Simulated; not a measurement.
# AlAu2 (I4/mmm): the equilibrium volume

Aim: the volume at which the pressure of AlAu2 (I4/mmm) vanishes.

Computed with an electronic-structure code (DFT PBE, scalar-relativistic, plane waves, PAW, unless a step's input says otherwise).

1 further run of the same task is left out (it didn't finish).

Symmetry: I4/mmm, No. 139, tetragonal system. The conventional cell has a = 3.343 Å, b = 3.343 Å, c = 8.798 Å, α = 90.00°, β = 90.00°, γ = 90.00°. Al (site symmetry 4/mmm) is surrounded by 10 Au at 2.73 to 3.02 Å. Around Au (site symmetry 4mm) lie 5 Al at 2.73 to 3.02 Å and 5 Au at 2.75 to 2.88 Å.

Structure file:

```
Al Au
1.0
    -1.67151    1.67151    4.39908
     1.67151   -1.67151    4.39908
     1.67151    1.67151   -4.39908
Al Au
1 2
Cartesian
  0.0000 0.0000 0.0000
  0.0000 0.0000 5.7740
  0.0000 0.0000 3.0242
```

The structure above is the start of the run; the results belong to its end.

| quantity | value |
| --- | --- |
| volume | 16.841 Å³/atom |
| pressure | 0.00 GPa |
| conventional cell | a = 3.369 Å, b = 3.369 Å, c = 8.903 Å, α = 90.00°, β = 90.00°, γ = 90.00° |
| gap on the mesh | none (metal) |

In words: From the first run shown, the volume went from 16.39 to 16.84 Å³/atom (+2.8 %) in one relaxation, where the pressure is zero within 0.01 GPa. Spin–orbit coupling is left out, though the cell holds Au; in elements this heavy it can shift levels and gaps by tenths of an eV.

**Question.** Which input and command would start the first run of this session?

A: The one that was run. It is one of several that fit.

File input.yaml:

```yaml
crystal:
  lattice:
    - [-1.671514475, 1.671514475, 4.39907524]
    - [1.671514475, -1.671514475, 4.39907524]
    - [1.671514475, 1.671514475, -4.39907524]
  atoms:
    - { symbol: Al, position: [0.0, 0.0, 0.0] }
    - { symbol: Au, position: [0.6562728, 0.6562728, 0.0] }
    - { symbol: Au, position: [0.3437272, 0.3437272, 0.0] }
basis:
  ecutwfc: 420
  ecutrho_ratio: 4
kpoints:
  mp_grid: { grid: [14, 14, 14] }
hamiltonian:
  xc: pbe
scf:
  occupations: { method: gaussian, width: 0.05 }
output:
  forces: true
  stress: true
  eigenvalues: true
relax:
  f_tol: 0.01
  max_steps: 60
  cell: { stress_tol: 0.04 }
```

On the command line:

```
$ dft run input.yaml --threads 8 --pin off --max-ram 15360MiB --backend cpu --events-out ev --progress --plain --runs-dir out
```

The PBE cell relaxation behind this (3 atoms in its input) took 6.8 s on 8 threads of Intel Xeon 6975P-C (Granite Rapids), with a peak memory of 0.62 GiB. The host was shared with other jobs. The program was a development build.
